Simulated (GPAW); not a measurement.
# SiC (Moissanite 3C) (F-43m) in GPAW: a series of runs

The runs below take SiC (Moissanite 3C) through G0W0 quasiparticle levels, with PBE.

Everything below comes from runs of GPAW 26.7.0. Logs are shortened: lines on timing, memory, paths and dates and some standing lists are left out, and cuts for length are marked. The log counts tension as positive stress, the text compression.

### Step 1. The crystal as given

It takes space group F-43m (No. 216, cubic). The conventional cell has a = 4.358 Å, b = 4.358 Å, c = 4.358 Å, α = 90.00°, β = 90.00°, γ = 90.00°. Si (site symmetry -43m) is surrounded by 4 C at 1.89 Å. C (site symmetry -43m) is surrounded by 4 Si at 1.89 Å.

### Step 2. G0W0 quasiparticle levels, PBE

File run.py:

```python
import json
import numpy as np
from ase.dft.bandgap import bandgap
from ase.io import read, write
from gpaw import GPAW, PW
from gpaw.response.g0w0 import G0W0

atoms = read('SiC.cif')

calc = GPAW(mode=PW(550),
            xc='PBE',
            kpts={'size': (3, 3, 3), 'gamma': True},
            occupations={'name': 'fermi-dirac', 'width': 0.05},
            nbands=11,
            convergence={'density': 1e-06},
            maxiter=75,
            txt='gpaw.txt')
atoms.calc = calc
energy = atoms.get_potential_energy()
calc.write('gs.gpw')
write('result.traj', atoms)
print(f'Energy: {energy:.6f} eV')
print('Fermi level:', round(calc.get_fermi_level(), 4), 'eV')
print(f'Gap: {bandgap(calc)[0]:.4f} eV, direct: {bandgap(calc, direct=True)[0]:.4f} eV')

calc.diagonalize_full_hamiltonian(nbands=136)
calc.write('full.gpw', mode='all')

ibz = calc.get_ibz_k_points()
gap, vbm, cbm = bandgap(calc, output=None)
gap, direct, _ = bandgap(calc, direct=True, output=None)
gamma = int(np.abs(ibz).sum(1).argmin())
kpts = sorted({gamma, vbm[1], cbm[1], direct[1]})
gw = G0W0(calc='full.gpw',
          filename='gw',
          ecut=200,
          ecut_extrapolation=False,
          relbands=(-1, 1),
          kpts=kpts,
          integrate_gamma='sphere',
          nbands=132,
          frequencies={'type': 'nonlinear', 'domega0': 0.1, 'omega2': 10},
          eta=0.2)
gw.calculate()
results = {mode: {key: np.asarray(r[key]).tolist() for key in ['f', 'eps', 'vxc', 'exx', 'sigma', 'Z', 'qp', 'sigma_eskn']}
           for mode, r in gw.all_results.items()}
json.dump({'kpts': ibz[kpts].tolist(), 'results': results}, open('gw.json', 'w'))
for mode, r in results.items():
    f, qp = np.array(r['f']), np.array(r['qp'])
    print(mode, 'quasiparticle energies (eV):')
    print(qp.round(3))
    print(mode, 'gap:', round(qp[f < 0.5].min() - qp[f > 0.5].max(), 4), 'eV')
```

File SiC.cif:

```cif
data_SiC
_cell_length_a 3.08157135
_cell_length_b 3.08157135
_cell_length_c 3.08157135
_cell_angle_alpha 60.00000000
_cell_angle_beta 60.00000000
_cell_angle_gamma 60.00000000
_space_group_name_H-M_alt 'P1'
_space_group_name_Hall 'P 1'
_space_group_IT_number 1
loop_
_space_group_symop_operation_xyz
'x,y,z'
loop_
_atom_site_label
_atom_site_type_symbol
_atom_site_symmetry_multiplicity
_atom_site_Wyckoff_symbol
_atom_site_fract_x
_atom_site_fract_y
_atom_site_fract_z
_atom_site_occupancy
Si1 Si 1 a 0.0000000000 0.0000000000 0.0000000000 1
C1 C 1 a 0.7500000000 0.7500000000 0.7500000000 1
```

Potentials or basis: GPAW PAW data sets (gpaw-data 1.2.1), pw.

Command:

```console
$ OMP_NUM_THREADS=1 python run.py
```

gpaw.txt:

```text
__  _  _
 | _ |_)|_||  |
 |__||  | ||/\| - 26.7.0

Input parameters:
  mode=PW(ecut=550.0),
  convergence={'density': 1e-06},
  kpts=MonkhorstPack(size=(3, 3, 3), gamma=True),
  maxiter=75,
  nbands=11,
  occupations=Occupations(name='fermi-dirac', width=0.05),
  xc=XC(name='PBE')

Diagonalizing LCAO Hamiltonian
Converting LCAO to pw mode

                    C

       Si

Atoms  # Å, Bohr magnetons
|   | symbol |        x |        y |        z |    initial magnetic moments |
|---|--------|----------|----------|----------|-----------------------------|
| 0 |     Si | 0.000000 | 0.000000 | 0.000000 | ( 0.0000,  0.0000,  0.0000) |
| 1 |      C | 4.622357 | 2.668719 | 1.887069 | ( 0.0000,  0.0000,  0.0000) |

Unit cell  # Å
| periodic |        x |        y |        z |  lengths |    angles |
|----------|----------|----------|----------|----------|-----------|
|      yes | 3.081571 | 0.000000 | 0.000000 | 3.081571 | 60.000000 |
|      yes | 1.540786 | 2.668719 | 0.000000 | 3.081571 | 60.000000 |
|      yes | 1.540786 | 0.889573 | 2.516092 | 3.081571 | 60.000000 |

Number of symmetries: 24
Symmetry operations  # r_c * U_cc + t_c -> r_c
|    | kind |            matrix            |
|----|------|------------------------------|
|  0 |  E   |  1, 0, 0,  0, 1, 0,  0, 0, 1 |
|  1 |  σ   |  1, 0, 0,  0, 0, 1,  0, 1, 0 |
|  2 |  σ   |  1, 0,-1,  0, 1,-1,  0, 0,-1 |
|  3 |  C3  |  1, 0,-1,  0, 0,-1,  0, 1,-1 |
|  4 |  C3  |  1,-1, 0,  0,-1, 1,  0,-1, 0 |
|  5 |  σ   |  1,-1, 0,  0,-1, 0,  0,-1, 1 |
|  6 |  σ   |  0, 1, 0,  1, 0, 0,  0, 0, 1 |
|  7 |  C3  |  0, 1, 0,  0, 0, 1,  1, 0, 0 |
|  8 |  C2  |  0, 1,-1,  1, 0,-1,  0, 0,-1 |
|  9 |  S4  |  0, 1,-1,  0, 0,-1,  1, 0,-1 |
| 10 |  C3  |  0, 0, 1,  1, 0, 0,  0, 1, 0 |
| 11 |  σ   |  0, 0, 1,  0, 1, 0,  1, 0, 0 |
| 12 |  S4  |  0, 0,-1,  1, 0,-1,  0, 1,-1 |
| 13 |  C3  |  0, 0,-1,  0, 1,-1,  1, 0,-1 |
| 14 |  S4  |  0,-1, 1,  1,-1, 0,  0,-1, 0 |
| 15 |  C2  |  0,-1, 1,  0,-1, 0,  1,-1, 0 |
| 16 |  C3  |  0,-1, 0,  1,-1, 0,  0,-1, 1 |
| 17 |  S4  |  0,-1, 0,  0,-1, 1,  1,-1, 0 |
| 18 |  S4  | -1, 1, 0, -1, 0, 1, -1, 0, 0 |
| 19 |  C3  | -1, 1, 0, -1, 0, 0, -1, 0, 1 |
| 20 |  C3  | -1, 0, 1, -1, 1, 0, -1, 0, 0 |
| 21 |  S4  | -1, 0, 1, -1, 0, 0, -1, 1, 0 |
| 22 |  σ   | -1, 0, 0, -1, 1, 0, -1, 0, 1 |
| 23 |  C2  | -1, 0, 0, -1, 0, 1, -1, 1, 0 |

BZ-sampling:
  Number of BZ points: 27
  Number of IBZ points: 4

  Monkhorst-Pack size: [3, 3, 3]
  Monkhorst-Pack shift: [0, 0, 0]

K-points  # in reciprocal-cell coordinates
|   |                                coordinates |     weight |
|---|--------------------------------------------|------------|
| 0 | (  0.00000000,   0.00000000,   0.00000000) | 0.03703704 |
| 1 | (  0.33333333,   0.33333333,  -0.33333333) | 0.44444444 |
| 2 | (  0.33333333,   0.33333333,   0.00000000) | 0.22222222 |
| 3 | (  0.33333333,   0.33333333,   0.33333333) | 0.29629630 |

Plane wave coefficients: 612
Cutoff: 550.0 eV

Spin-components: 1 (collinear spins)
Bands:           11
Projectors:      10
Spin-degeneracy: 2
Datatype:        complex128

Density:
  Valence electrons: 8.0
  Components: 1
  Grid points: [18 18 18]
  Charge: 0.0  # |e|

Potential:
  Grid points: [18 18 18]

species:
  Si:
    name:    Silicon
    Z:       14.0
    valence: 4
    core:    10
    charge:  0.0  # [|e|]
    compensation charges:
      type: gauss
      rc: 0.33  # [Å]
      lmax: 2
    cutoffs:
      filter: 1.86  # [Å]
      core: 2.06  # [Å]
    projectors
    | kind |    occ | energy [eV] | rcut [Å] |
    |------|--------|-------------|----------|
    |   3s |  2.000 |     -10.812 |    1.058 |
    |   3p |  2.000 |      -4.081 |    1.058 |
    |    s |        |      16.399 |    1.058 |
    |    p |        |      23.130 |    1.058 |
    |    d |        |       0.000 |    1.058 |

    Using partial waves for Si as LCAO basis

  C:
    name:    Carbon
    Z:       6.0
    valence: 4
    core:    2
    charge:  0.0  # [|e|]
    compensation charges:
      type: gauss
      rc: 0.20  # [Å]
      lmax: 2
    cutoffs:
      filter: 1.14  # [Å]
      core: 1.14  # [Å]
    projectors
    | kind |    occ | energy [eV] | rcut [Å] |
    |------|--------|-------------|----------|
    |   2s |  2.000 |     -13.751 |    0.635 |
    |   2p |  2.000 |      -5.284 |    0.635 |
    |    s |        |      13.461 |    0.635 |
    |    p |        |      21.927 |    0.635 |
    |    d |        |       0.000 |    0.635 |

    Using partial waves for C as LCAO basis

Reference energy: -8913.972366  # eV

eigensolver:
  PPCG
  Converge bands: occupied
  niter=2

density mixing:
  MSR1-Mixer
  Pratt-step length: 0.05
  Maximum mixing coefficient: 0.75
  Old densities: 10
  SVD Regularization: 0.005
  Good broyden scale: 1.0
  Trust region scale: 1.0
  Backstep threshold: 4.0
  History deletion threshold: 6.0
  Fourier metric: weight=20.0, sigma=0.015

occupation numbers:
  Fermi-Dirac:
    width: 0.0500  # eV

poisson solver:
  ecut: 4400.0  # eV

xc functional:
  name: PBE with 2 nearest neighbor stencil

convergence criteria:
- Maximum integral of absolute [dens]ity change: 1e-06 electrons / valence electron
- Maximum [total energy] change in last 3 cyles: 0.0005 eV / valence electron
- Maximum integral of absolute [eigenst]ate change: 4e-08 eV^2 / valence electron
maximum number of iterations: 75

SCF iterations
|iter     | |      energy | eigst |  dens |
|---------|-|-------------|-------|-------|
|iter:   1| |  -16.306686 | -0.14 |       |
|iter:   2| |  -15.888714 | -2.45 | -0.54 |
|iter:   3| |  -14.456000 | -0.96 | -0.59 |
|iter:   4| |  -14.462287 | -2.91 | -1.28 |
|iter:   5| |  -14.466277 | -3.46 | -1.65 |
|iter:   6| |  -14.466367 | -5.50 | -2.63 |
|iter:   7| |  -14.466374c| -6.65 | -3.20 |
|iter:   8| |  -14.466375c| -8.28c| -4.07 |
|iter:   9| |  -14.466375c| -8.30c| -5.00 |
|iter:  10| |  -14.466375c| -9.22c| -5.61 |
|iter:  11| |  -14.466375c|-10.82c| -6.61c|

Converged in 11 steps
Energy contributions relative to reference atoms: (reference = -8913.972366)

Energy contributions:
  Kinetic:          16.298302
  Coulomb:         -12.964178
  Zero:             -0.017341
  External:          0.000000
  Xc:              -17.783158
  Entropy:          -0.000000
  Spinorbit:         0.000000
  ----------------------------
  Free energy:     -14.466375
  Extrapolated:    -14.466375

dipole moment: (-11.442806, -6.606507, -4.671506)  # |e|*Ang

Fermi level: 9.727
Eigenvalues  # (at kpt = [0.000, 0.000, 0.000])
| band index |      eig [eV] | occ [0-2] |
|------------|---------------|-----------|
|          0 |        -7.073 |     2.000 |
|          1 |         8.416 |     2.000 |
|          2 |         8.416 |     2.000 |
|          3 |         8.416 |     2.000 |
|          4 |        14.652 |     0.000 |
|          5 |        15.572 |     0.000 |
|          6 |        15.572 |     0.000 |
|          7 |        15.572 |     0.000 |
|          8 |        22.785 |     0.000 |
|          9 |        22.785 |     0.000 |
|         10 |        24.788 |     0.000 |

Gap: 2.493 eV
Transition (v -> c):
  (s=0, k=0, n=3, [0.00, 0.00, 0.00]) -> (s=0, k=2, n=4, [0.33, 0.33, 0.00])
Direct/indirect transitions are different
Direct gap: 5.153 eV
Transition at: (s=0, k=2, n=3, [0.33, 0.33, 0.00])
# Writing to gs.gpw (mode='')

Matrix size: 612x612
# Writing to full.gpw (mode='all')
```

It took 53 s on 1 thread of Arm Neoverse V1, shared host; peak memory 0.53 GiB.

The run converged, but some of its settings lie outside the range that counts as converged, so its numbers aren't taken as properties of the crystal.

Results:

| Property | Result |
| --- | --- |
| Free energy | -14.4664 eV |
| Band gap on the k mesh, mean-field level | 2.49 eV, indirect (least direct gap 5.15 eV) |
| Quasiparticle gap | 3.63 eV |
| Least direct quasiparticle gap | 6.51 eV |

Caveat: the k mesh is coarse (spacing up to 0.83 Å⁻¹), so the values aren't converged; the quasiparticle gap is taken among the few k points that were corrected; on this mesh the treatment of q = 0 moves the result by about a tenth of an eV; the k mesh is too small for a converged quasiparticle gap; the long-wavelength limit can be off by a per cent or two; an odd mesh through Γ misses points on the zone boundary, where band edges often lie.

### Step 3. G0W0 quasiparticle levels, PBE

run.py: that of step 2 with these lines changed.

```diff
@@ -15,3 +15,3 @@
             convergence={'density': 1e-06},
-            maxiter=75,
+            maxiter=60,
             txt='gpaw.txt')
@@ -25,3 +25,3 @@
 
-calc.diagonalize_full_hamiltonian(nbands=136)
+calc.diagonalize_full_hamiltonian(nbands=90)
 calc.write('full.gpw', mode='all')
@@ -35,3 +35,3 @@
           filename='gw',
-          ecut=200,
+          ecut=150,
           ecut_extrapolation=False,
@@ -39,6 +39,6 @@
           kpts=kpts,
-          integrate_gamma='sphere',
-          nbands=132,
-          frequencies={'type': 'nonlinear', 'domega0': 0.1, 'omega2': 10},
-          eta=0.2)
+          integrate_gamma='reciprocal',
+          nbands=86,
+          frequencies={'type': 'nonlinear', 'domega0': 0.05, 'omega2': 5},
+          eta=0.1)
 gw.calculate()
```

SiC.cif is that of step 2.

Potentials or basis: GPAW PAW data sets (gpaw-data 1.2.1), pw.

Command:

```console
$ OMP_NUM_THREADS=1 python run.py
```

gpaw.txt:

```text
__  _  _
 | _ |_)|_||  |
 |__||  | ||/\| - 26.7.0

Input parameters:
  mode=PW(ecut=550.0),
  convergence={'density': 1e-06},
  kpts=MonkhorstPack(size=(3, 3, 3), gamma=True),
  maxiter=60,
  nbands=11,
  occupations=Occupations(name='fermi-dirac', width=0.05),
  xc=XC(name='PBE')

Diagonalizing LCAO Hamiltonian
Converting LCAO to pw mode

                    C

       Si

Atoms  # Å, Bohr magnetons
|   | symbol |        x |        y |        z |    initial magnetic moments |
|---|--------|----------|----------|----------|-----------------------------|
| 0 |     Si | 0.000000 | 0.000000 | 0.000000 | ( 0.0000,  0.0000,  0.0000) |
| 1 |      C | 4.622357 | 2.668719 | 1.887069 | ( 0.0000,  0.0000,  0.0000) |

Unit cell  # Å
| periodic |        x |        y |        z |  lengths |    angles |
|----------|----------|----------|----------|----------|-----------|
[... 158 lines left out ...]
|iter:   6| |  -14.466367 | -5.50 | -2.63 |
|iter:   7| |  -14.466374c| -6.65 | -3.20 |
|iter:   8| |  -14.466375c| -8.28c| -4.07 |
|iter:   9| |  -14.466375c| -8.30c| -5.00 |
|iter:  10| |  -14.466375c| -9.22c| -5.61 |
|iter:  11| |  -14.466375c|-10.82c| -6.61c|

Converged in 11 steps
Energy contributions relative to reference atoms: (reference = -8913.972366)

Energy contributions:
  Kinetic:          16.298302
  Coulomb:         -12.964178
  Zero:             -0.017341
  External:          0.000000
  Xc:              -17.783158
  Entropy:          -0.000000
  Spinorbit:         0.000000
  ----------------------------
  Free energy:     -14.466375
  Extrapolated:    -14.466375

dipole moment: (-11.442806, -6.606507, -4.671506)  # |e|*Ang

Fermi level: 9.727
Eigenvalues  # (at kpt = [0.000, 0.000, 0.000])
| band index |      eig [eV] | occ [0-2] |
|------------|---------------|-----------|
|          0 |        -7.073 |     2.000 |
|          1 |         8.416 |     2.000 |
|          2 |         8.416 |     2.000 |
|          3 |         8.416 |     2.000 |
|          4 |        14.652 |     0.000 |
|          5 |        15.572 |     0.000 |
|          6 |        15.572 |     0.000 |
|          7 |        15.572 |     0.000 |
|          8 |        22.785 |     0.000 |
|          9 |        22.785 |     0.000 |
|         10 |        24.788 |     0.000 |

Gap: 2.493 eV
Transition (v -> c):
  (s=0, k=0, n=3, [0.00, 0.00, 0.00]) -> (s=0, k=2, n=4, [0.33, 0.33, 0.00])
Direct/indirect transitions are different
Direct gap: 5.153 eV
Transition at: (s=0, k=2, n=3, [0.33, 0.33, 0.00])
# Writing to gs.gpw (mode='')

Matrix size: 612x612
# Writing to full.gpw (mode='all')
```

It took 19 s on 1 thread of Arm Neoverse V1, shared host; peak memory 0.36 GiB.

The run converged, but some of its settings lie outside the range that counts as converged, so its numbers aren't taken as properties of the crystal.

What came out:

- Free energy: -14.4664 eV
- Band gap on the k mesh, mean-field level: 2.49 eV, indirect (least direct gap 5.15 eV)
- Quasiparticle gap: 3.83 eV
- Least direct quasiparticle gap: 6.72 eV

Caveat: the k mesh is coarse (spacing up to 0.83 Å⁻¹), so the values aren't converged; the quasiparticle gap is taken among the few k points that were corrected; on this mesh the treatment of q = 0 moves the result by about a tenth of an eV; the k mesh is too small for a converged quasiparticle gap; the long-wavelength limit can be off by a per cent or two; an odd mesh through Γ misses points on the zone boundary, where band edges often lie.
